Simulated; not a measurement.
# YbAs: equation of state

The task here is to estimate one member of a computed series from the others.

Computed with an electronic-structure code (DFT PBE, scalar-relativistic, unless a step's input says otherwise).

## The structure to begin with

Symmetry: Fm-3m, No. 225, cubic system. The conventional cell has a = 5.698 Å, b = 5.698 Å, c = 5.698 Å, α = 90.00°, β = 90.00°, γ = 90.00°. Around Yb (site symmetry m-3m) lie 6 As at 2.85 Å. As (site symmetry m-3m) has 6 Yb at 2.85 Å as nearest neighbours.

As a file:

```
Yb As
1.0
     0.00000    2.84900    2.84900
     2.84900    0.00000    2.84900
     2.84900    2.84900    0.00000
Yb As
1 1
Direct
  0.00000 0.00000 0.00000
  0.50000 0.50000 0.50000
```

The cell is a deposited one (Crystallography Open Database entry 9008770); the temperature and pressure of the measurement aren't taken into account, and nothing was relaxed.

Atoms are numbered in the order of the input: Yb1, As2.

The first run:

input.yaml reads:

```yaml
crystal:
  lattice:
    - [0.0, 2.791335566, 2.791335566]
    - [2.791335566, 0.0, 2.791335566]
    - [2.791335566, 2.791335566, 0.0]
  atoms:
    - { symbol: Yb, position: [0.0, 0.0, 0.0] }
    - { symbol: As, position: [0.5, 0.5, 0.5] }
kpoints:
  mp_grid: { grid: [10, 10, 10] }
scf:
  occupations: { method: fermi_dirac, width: 0.05 }
hamiltonian:
  xc: pbe
  pseudopotentials: { kind: all_electron, lapw: { basis_error: 0.001 } }
output:
  forces: true
  stress: true
  eigenvalues: true
```

Steps of the session up to this table: Volume × 0.9405, LAPW; Volume × 0.9405, PAW; Volume × 0.9405, crystal datasets; Volume × 0.97, LAPW; Volume × 0.97, PAW; Volume × 1.03, LAPW; Volume × 1.03, PAW; Volume × 1.06, LAPW; Volume × 1.06, PAW; Volume × 1.06, crystal datasets.

One table of the session follows, with a row left open; its other results are not shown here.

It belongs to the step «Fits». 

```
          method  volume (Å³/atom)  pressure (GPa)
            LAPW            21.749            8.66
            LAPW            22.431            6.00
            LAPW            23.125            3.67
            LAPW            23.819            1.66
            LAPW            24.512           -0.08
             PAW            21.749            8.66
             PAW            22.431            6.00
             PAW            23.125            3.67
             PAW            23.819            1.66
             PAW            24.512           -0.08
crystal datasets            21.749               ?
crystal datasets            23.125            3.67
crystal datasets            24.512           -0.08
```

**Question.** Estimate the row for crystal datasets, 21.749.

As computed: pressure (GPa): 8.65. In the column «pressure (GPa)» it lies between PAW, 22.431 (6.00) and LAPW, 21.749 (8.66).

Limits of these values: No U acts on the open f shell, so these are results of the method and may differ from the real material's. Warnings in the runs' records: gradients without spin orbit, crystal datasets made, printed levels off.

Timing: 13 timed runs behind this (inputs of 2 atoms) took 3.1 to 20 s of wall time each (median 12 s), on one thread (processor not recorded). The program was a development build.
